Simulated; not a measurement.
Crystal: CsAu.

```
Au Cs
1.0
     4.25800    0.00000    0.00000
     0.00000    4.25800    0.00000
     0.00000    0.00000    4.25800
Au Cs
1 1
Direct
  0.00000 0.00000 0.00000
  0.50000 0.50000 0.50000
```

Base run:

| Quantity | Value |
| --- | --- |
| Program | unnamed code |
| Functional | LDA |
| Potentials or basis | all-electron LAPW, scalar-relativistic |
| Cutoff | 123 eV (chosen from the basis error) |
| Basis error allowed | 0.001 eV/atom |
| k mesh | 6 × 6 × 6 |
| Occupations | fermi-dirac, width 0.05 eV |
| Spin | no spin polarisation |

Its results: band gap on the k mesh 0.89 eV, indirect (least direct gap 1.56 eV); pressure -2.2 GPa.

Problem. The run is repeated on the same cell with these changes: functional from LDA to r2SCAN. What comes out?

Solution. Band gap on the k mesh 1.30 eV, indirect (least direct gap 1.85 eV); pressure 0.2 GPa.

r2SCAN gives the wider gap, since meta-GGAs in the generalised Kohn-Sham scheme recover part of the derivative discontinuity.

Caveats: spin-orbit coupling is left out, which moves the levels of the heavy elements.

Wall time of the runs with 2 atoms in the input: LDA band structure, 12 s; r2SCAN band structure, 15 s. They ran on one thread of Arm Neoverse V1. Each time covers all that its run computed. The hosts were shared with other jobs. The program was a development build.
